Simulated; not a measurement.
LuN:

```
Lu N
1.0
     0.00000    2.38300    2.38300
     2.38300    0.00000    2.38300
     2.38300    2.38300    0.00000
Lu N
1 1
Cartesian
  0.0000 0.0000 0.0000
  2.3830 2.3830 2.3830
```

| Item | Value |
| --- | --- |
| Program | unnamed code |
| Task | relaxation of cell and atoms |
| Functional | LDA |
| Potentials or basis | built-in PAW |
| Cutoff | 420 eV (not typed: the program's choice for these potentials) |
| k mesh | 10 × 10 × 10 |
| Occupations | fermi-dirac, width 0.05 eV |
| Spin | no spin polarisation |

At the start: volume 13.53 Å³/atom.

Question: How do energy, volume and symmetry change on relaxing?

Answer: It ends after 8 steps and the volume is 12.62 Å³/atom (-6.8 %); space group Fm-3m (No. 225, to 0.05 Å).

The path:
| step | energy change (eV) | largest force (eV/Å) | volume (Å³) |
| --- | --- | --- | --- |
| 1 | 0.0000 | 0.0000 | 27.06 |
| 2 | -0.0412 | 0.0000 | 24.04 |
| 3 | -0.0763 | 0.0000 | 25.38 |
| 4 | -0.0771 | 0.0000 | 25.27 |
| 5 | -0.0771 | 0.0000 | 25.26 |
| 6 | -0.0729 | 0.0000 | 25.26 |
| 7 | -0.0730 | 0.0000 | 25.23 |
| 8 | -0.0729 | 0.0000 | 25.23 |

Final structure:
```cif
data_structure
_symmetry_space_group_name_H-M 'P 1'
_symmetry_Int_Tables_number 1
_cell_length_a 3.2922
_cell_length_b 3.2922
_cell_length_c 3.2922
_cell_angle_alpha 60.000
_cell_angle_beta 60.000
_cell_angle_gamma 60.000
_cell_volume 25.23
loop_
_atom_site_label
_atom_site_type_symbol
_atom_site_fract_x
_atom_site_fract_y
_atom_site_fract_z
_atom_site_occupancy
Lu1 Lu 0.00000 0.00000 0.00000 1
N1 N 0.50000 0.50000 0.50000 1
```

Caveat: the plane-wave basis is chosen anew once the cell has moved, so the energies of steps on either side of that aren't comparable; the pressure holds a Pulay correction of +0.5 GPa for the finite cutoff; the PAW data sets come from PBE, with cores solved anew for the run's functional, which leaves a small shift of forces and pressure.

Timing: the LDA cell relaxation behind this (2 atoms in its input) took 6.2 s of wall time on 2 threads of Intel Xeon Platinum 8488C (Sapphire Rapids), with a peak memory of 0.35 GiB. Launch command: `dft run input.yaml --threads 2 --pin off --max-ram 5632MiB --backend cpu --events-out ev --progress --plain --runs-dir out`. The host was shared with other jobs. The program was a development build.
